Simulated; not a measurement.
# Sn2Ir under changes of volume

One of the cells (21.217 Å³/atom); the others are scaled copies at fixed shape and fractional positions:

```xyz
3
Lattice="0.0000 3.1690 3.1690 3.1690 0.0000 3.1690 3.1690 3.1690 0.0000" Properties=species:S:1:pos:R:3 pbc="T T T"
Ir    0.0000    0.0000    0.0000
Sn    4.7535    4.7535    4.7535
Sn    1.5845    1.5845    1.5845
```

| Item | Value |
| --- | --- |
| Program | unnamed code |
| Functional | PBE |
| Potentials or basis | all-electron LAPW, scalar-relativistic |
| Cutoff | 273 eV (chosen from the basis error) |
| Basis error allowed | 0.001 eV/atom |
| k mesh | 7 × 7 × 7 |
| Occupations | fermi-dirac, width 0.05 eV |
| Spin | no spin polarisation |

```tsv
volume (Å³/atom)	energy over the lowest point (meV/atom)	pressure (GPa)
19.944	93.35	15.5
20.368	57.50	11.7
20.792	?	?
21.217	13.83	5.3
21.641	3.74	2.7
22.065	0.00	0.4
22.490	1.70	-1.5
```

Problem. What does the run at 20.792 Å³/atom give?

Solution. Energy over the lowest point 31.36 meV/atom; pressure 8.2 GPa.

Worked out: A Birch-Murnaghan fit of order 3 (a polynomial in V^(-2/3)) to the other rows has its minimum at 22.13 Å³/atom with B0 = V·E''(V) = 106 GPa and B' = 6.8. It gives 31.42 meV/atom at 20.792 Å³/atom, against the run's 31.36, and -dE/dV = 8.2 GPa, against 8.2.

Energies are extrapolated to zero smearing.

Time and hardware: 7 timed runs behind this (PBE single point; inputs of 3 atoms) took 6 to 6.3 s of wall time each (median 6.1 s), on 2 threads of Intel Xeon Platinum 8488C (Sapphire Rapids). Launch command: `dft run input.yaml --threads 2 --pin off --max-ram 6144MiB --backend cpu --events-out ev --progress --plain --runs-dir out`. The hosts were shared with other jobs. The program was a development build.
